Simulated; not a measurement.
# Cu2O with Sb replacing O — gradients around a point defect

Defect: Sb replacing O, cell charge -1, 48 atoms; a supercell of Cu2O (cuprite type, Pn-3m) built from a structure deposited in the COD, with the ions relaxed around the defect (PBE).

Space group P-43m (No. 215); a = 8.5200 Å.

```
site  Wyckoff  site symmetry       x       y       z
 Cu1       4e            .3m  0.1584  0.1584  0.1584
 Cu2      12i            ..m  0.1229  0.1229  0.6291
 Cu4      12i            ..m  0.1286  0.6170  0.6170
 Cu8       4e            .3m  0.6253  0.6253  0.6253
  Sb       1a           -43m  0.0000  0.0000  0.0000
 O34       3d          -42.m  0.0000  0.0000  0.5000
 O36       3c          -42.m  0.0000  0.5000  0.5000
 O40       1b           -43m  0.5000  0.5000  0.5000
 O41       4e            .3m  0.2830  0.2830  0.2830
 O42       4e            .3m  0.2501  0.2501  0.7499
```

One atom of each set is listed.

The numbers come from a DFT calculation (PBE, plane waves and PAW, scalar-relativistic, 420 eV cutoff, Γ-centred 2×2×2 k-points, Fermi–Dirac smearing 0.01 eV, cell charge -1).

V_zz is the principal component of the electric field gradient with the largest magnitude, η = (V_xx − V_yy)/V_zz and C_Q = eQV_zz/h.

Moments used: Q(121Sb) = -543.0 mb; Q(63Cu) = -220.0 mb; Q(17O) = -25.58 mb.

The last gradient column comes from a run on the pure host: its own cell of 6 atoms at the same lattice, PBE, 8×8×8 k-points, ions relaxed with PBE. Small differences can come from the two k-meshes. Its pressure is 3 GPa.

(1) List the sites by distance from the defect with their parameters.

## Answers

(1) The run is not spin-polarised.

```tsv
site	atoms alike	distance (Å)	V_zz (10²¹ V/m²)	η	C_Q (MHz)	V_zz (η) in the pure host
Sb	1	0.00	0.00	–	0	O 0.00
Cu1	4	2.34	-7.85	0.00	41.8	-5.30 (0.00)
Cu2	12	3.49	-6.13	0.29	32.6	-5.30 (0.00)
O42	4	3.69	-0.16	0.00	0.096	0.00
O41	4	4.18	-3.10	0.00	1.92	0.00
O34	3	4.26	-0.24	0.00	0.146	0.00
Cu4	12	4.74	-7.10	0.18	37.8	-5.30 (0.00)
Cu8	4	5.53	-6.03	0.00	32.1	-5.30 (0.00)
O36	3	6.02	-0.041	0.00	0.025	0.00
O40	1	7.38	0.00	–	0	0.00
```

Against the pure host, among the host's own atoms, the gradient tensor moves most on O41 at 4.18 Å, by 3.10 along its most changed direction (V_zz from 0.00 to -3.10); on O40, the farthest listed (7.38 Å), it moves by 0.00.

The impurity has 4 Cu at 2.34 Å.

The defect repeats with the cell of 48 atoms, so it feels its images. O34, O36 and O40 lie about as near to a second image as to the first, so V_zz and η there (zeros too) aren't those beside a lone defect. The relaxation keeps the site symmetry -43m of the start, so the impurity can't leave its site; a start off the site could end lower. A uniform background compensates the cell's charge. Semilocal functionals underestimate gradients at Cu(I) with two or three neighbours, in Cu₂O by a fifth to nearly a half. Without spin–orbit coupling (the program notes it for Sb) the gradients can shift by some per cent, and by up to a factor of two as the program warns. With a gap of 0.7 eV on this mesh, small gradients can still move by 0.1 × 10²¹ V/m² or more as the k-mesh gets denser. The cell keeps the host's lattice, and with the defect in it the PBE pressure is 10 GPa (in a charged cell this depends on the convention for the mean potential).

Timing: of two timed runs behind this (inputs of 6 to 48 atoms), the shorter needed 25 s of wall time and the longer 2.6 min, on 1 to 4 threads of Arm Neoverse N1 or Intel Xeon Platinum 8375C (Ice Lake). Launch command of the longer: `dft run input.yaml --threads 4 --pin off --max-ram 8192MiB --backend cpu --events-out ev --progress --plain --runs-dir out`. The machines were shared with other jobs. The program was a development build.
